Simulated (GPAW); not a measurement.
Runs of GPAW 26.7.0 on MgS (Niningerite). Symmetry: Fm-3m, No. 225, cubic system. Conventional cell: a = 5.203 Å, b = 5.203 Å, c = 5.203 Å, α = 90.00°, β = 90.00°, γ = 90.00°. S (site symmetry m-3m) is surrounded by 6 Mg at 2.60 Å. Around Mg (site symmetry m-3m) lie 6 S at 2.60 Å. 

| task | level | potentials or basis | cell | k mesh | cutoff (eV) | smearing | band path | band points | optimizer | fmax | max steps | grid spacing | gap on the mesh (eV) | pressure (GPa) |
| --- | --- | --- | --- | --- | --- | --- | --- | --- | --- | --- | --- | --- | --- | --- |
| band structure | BEEF-vdW | GPAW PAW data sets (gpaw-data 1.2.1), pw | as given | 7 × 7 × 7 | 800 | fermi-dirac 0.05 eV | GXWKGLUWLK,UX | 80 | - | - | - | - | 3.32 | - |
| single point | TB-mBJ | GPAW PAW data sets for LDA (gpaw-data 1.2.1), pw | as given | 7 × 7 × 7 | 800 | fermi-dirac 0.05 eV | - | - | - | - | - | - | 4.09 | - |
| relaxation of cell and atoms | PBE+D3(BJ) | GPAW PAW data sets (gpaw-data 1.2.1), pw | relaxed | 9 × 9 × 9 | 800 | fermi-dirac 0.05 eV | - | - | BFGS | 0.02 eV/Å | 60 | - | (a) | 0.1 |
| band structure | PBEsol+D3(BJ) | PAW data sets generated in the run's folder for this functional, pw | as given | 9 × 9 × 9 | 800 | gaussian 0.1 eV | GXWKGLUWLK,UX | 80 | - | - | - | - | 2.84 | (b) |

Alike in all rows: no spin polarisation.

Question: Estimate the missing entries.

Answer: (a) 2.99; (b) -3.7.

Caveats: the PAW data sets were made with another functional, which shifts forces and pressure a little (some runs); the mesh misses the band edges, which the band path finds closer together (some runs); an odd mesh through Γ misses points on the zone boundary, where band edges often lie (some runs); a model potential gives levels but no total energy (some runs); the real-space grid changes only in steps as the cell moves (some runs).

Not every run made on this cell is shown here.

Wall time of the runs with 2 atoms in the input: TB-mBJ single point, 26 s; BEEF-vdW band structure, 36 s; PBE+D3(BJ) cell relaxation, 41 s; PBEsol+D3(BJ) band structure, 49 s. They ran on one thread of Arm Neoverse V1 or Arm Neoverse V2. Each time covers all that its run computed. The hosts were shared with other jobs.
